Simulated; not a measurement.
Crystal: Co.

```
Co
1.0
     2.29480    0.00000    0.00000
    -1.14740    1.98736    0.00000
     0.00000    0.00000    3.73290
Co
2
Direct
  0.66667 0.33333 0.75000
  0.33333 0.66667 0.25000
```

The cell isn't the ideal one: volume scaled by 0.8.

```yaml
Program: an electronic-structure code
Task: relaxation of cell and atoms
Functional: PBE
Potentials_or_basis: all-electron LAPW, scalar-relativistic
Basis_error_allowed: 0.001 eV/atom
k_mesh: 12 × 12 × 7
Occupations: gaussian, width 0.01 eV
Spin: collinear spin, ferromagnetic start
Starting_moments: "[2.0, 2.0] μB"
Hubbard_terms: Co d U = 7.0 eV
```

At the start: volume 8.51 Å³/atom.

How do energy, volume and symmetry change on relaxing?

Over 19 steps the energy falls by 2222.6 meV/atom and the volume is 14.54 Å³/atom (+70.8 %); space group P6_3/mmc (No. 194, to 0.05 Å); moment 4.02 μB per cell.

The path:
| step | energy change (eV) | largest force (eV/Å) | volume (Å³) |
| --- | --- | --- | --- |
| 1 | 0.0000 | 0.0000 | 17.02 |
| 2 | -1.4821 | 0.0000 | 18.98 |
| 3 | -2.4778 | 0.0000 | 21.11 |
| 4 | -3.1994 | 0.0000 | 23.53 |
| 5 | -3.5617 | 0.0000 | 25.91 |
| 6 | -3.7214 | 0.0000 | 28.20 |
| 7 | -3.7561 | 0.0000 | 29.69 |
| 8 | -3.7562 | 0.0000 | 29.83 |
| 9 | -3.7562 | 0.0000 | 29.85 |
| 10 | -3.7562 | 0.0000 | 29.85 |
| 11 | -4.4169 | 0.0000 | 29.85 |
| 12 | -4.4415 | 0.0000 | 29.08 |
| 13 | -4.4432 | 0.0000 | 29.10 |
| 14 | -4.4448 | 0.0000 | 29.08 |
| 15 | -4.4448 | 0.0000 | 29.07 |
| 16 | -4.4451 | 0.0000 | 29.07 |
| 17 | -4.4451 | 0.0000 | 29.08 |
| 18 | -4.4451 | 0.0000 | 29.08 |
| 19 | -4.4451 | 0.0000 | 29.08 |

Final structure:
```
Co
1.0
     2.69358    0.00000    0.00000
    -1.34679    2.33271    0.00000
     0.00000    0.00000    4.62762
Co
2
Direct
  0.66667 0.33333 0.75000
  0.33333 0.66667 0.25000
```

Caveat: the magnetic state may not be the lowest; the electronic state changed during the relaxation; the volume moved by over 15 %; U is the effective U less J, on atomic orbitals that reach past the spheres; the U is typed as a test and isn't derived for this compound.

The PBE+U cell relaxation behind this (2 atoms in its input) took 17 min of wall time on 2 threads of Intel Xeon at 2.7 GHz, with a peak memory of 2 GiB. Command: `dft run input.yaml --threads 2 --pin off --max-ram 6144MiB --backend cpu --events-out ev --progress --plain --runs-dir out`. The host was shared, and the program was a development build.
